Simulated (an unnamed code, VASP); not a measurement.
GaP: VASP beside the unnamed code

INCAR

```
SYSTEM = GaP
ALGO = Normal
EDIFF = 1E-7
ENCUT = 520
GGA = PE
ISIF = 2
ISMEAR = -1
LASPH = .True.
LCHARG = .False.
LREAL = .False.
LWAVE = .False.
NELM = 100
PREC = Accurate
SIGMA = 0.05
```

Contents of KPOINTS:

```
k-points
0
Gamma
  8 8 4
  0 0 0
```

File POSCAR:

```
GaP
1.0
    3.8417188846      0.0000000000      0.0000000000
   -1.9208594423      3.3270261483      0.0000000000
    0.0000000000      0.0000000000      6.3329327300
Ga P
2 2
Direct
    0.3333333333      0.6666666667      0.0000544900
    0.6666666667      0.3333333333      0.5000544900
    0.3333333333      0.6666666667      0.3739455100
    0.6666666667      0.3333333333      0.8739455100
```

File KPOINTS_OPT:

```
path GMKGALHA,LM,KH
15
line-mode
reciprocal
 0.0000000000  0.0000000000  0.0000000000  G
 0.5000000000  0.0000000000  0.0000000000  M

 0.5000000000  0.0000000000  0.0000000000  M
 0.3333333333  0.3333333333  0.0000000000  K

 0.3333333333  0.3333333333  0.0000000000  K
 0.0000000000  0.0000000000  0.0000000000  G

 0.0000000000  0.0000000000  0.0000000000  G
 0.0000000000  0.0000000000  0.5000000000  A

 0.0000000000  0.0000000000  0.5000000000  A
 0.5000000000  0.0000000000  0.5000000000  L

 0.5000000000  0.0000000000  0.5000000000  L
 0.3333333333  0.3333333333  0.5000000000  H

 0.3333333333  0.3333333333  0.5000000000  H
 0.0000000000  0.0000000000  0.5000000000  A

 0.5000000000  0.0000000000  0.5000000000  L
 0.5000000000  0.0000000000  0.0000000000  M

 0.3333333333  0.3333333333  0.0000000000  K
 0.3333333333  0.3333333333  0.5000000000  H
```

input.yaml

```yaml
crystal:
  lattice:
    - [3.8417188846, 0.0, 0.0]
    - [-1.9208594423, 3.3270261483, 0.0]
    - [0.0, 0.0, 6.33293273]
  atoms:
    - { symbol: Ga, position: [0.3333333333, 0.6666666667, 5.449e-05] }
    - { symbol: Ga, position: [0.6666666667, 0.3333333333, 0.50005449] }
    - { symbol: P, position: [0.3333333333, 0.6666666667, 0.37394551] }
    - { symbol: P, position: [0.6666666667, 0.3333333333, 0.87394551] }
hamiltonian:
  xc: pbe
  pseudopotentials: { kind: paw }
kpoints:
  mp_grid: { grid: [8, 8, 4] }
  band_path:
    path:
      - [[0.0, 0.0, 0.0], [0.5, 0.0, 0.0], [0.3333333333, 0.3333333333, 0.0], [0.0, 0.0, 0.0], [0.0, 0.0, 0.5], [0.5, 0.0, 0.5], [0.3333333333, 0.3333333333, 0.5], [0.0, 0.0, 0.5]]
      - [[0.5, 0.0, 0.5], [0.5, 0.0, 0.0]]
      - [[0.3333333333, 0.3333333333, 0.0], [0.3333333333, 0.3333333333, 0.5]]
    npoints: 14
scf:
  occupations: { method: fermi_dirac, width: 0.05 }
  n_extra_bands: 10
output:
  forces: true
  stress: true
  eigenvalues: true
  fatbands: false
```

Measurements of this composition are mostly on another form, of space group No. 216.

Alike in both runs: task band structure; functional PBE; k mesh 8 × 8 × 4; occupations fermi-dirac, width 0.05 eV; no spin polarisation.

```csv
,VASP,unnamed code
version,VASP 6.6.1,unnamed code
potentials or method,"VASP PAW PBE potentials, release 64 (Ga_d, P)",unnamed-code PAW
plane-wave cutoff (eV),520,420
valence electrons in the cell,36,36
```

```csv
,VASP,unnamed code,unnamed code less VASP
gap on the k mesh at the Fermi level (eV),1.37,1.37,+0.002
least direct gap on the mesh (eV),1.37,1.37,+0.002
gap along the band path (eV),1.37,1.37,+0.002
pressure (GPa),2.5,2.5,+0.02
```

With one functional, cell and mesh, what is left measures potentials, basis and numerics.

A hybrid or GW would open this gap; PBE tends to underestimate it.

Cost of the runs:

- unnamed code: 24 s of wall time on 2 threads of an AMD EPYC (Zen 3), started by `dft run input.yaml --threads 2 --pin off --max-ram 5632MiB --backend cpu --events-out ev --progress --plain --runs-dir out`.

Each time is that of a single run on a shared host, so it is rough. A run may also have computed things that aren't shown. The unnamed code was a development build.
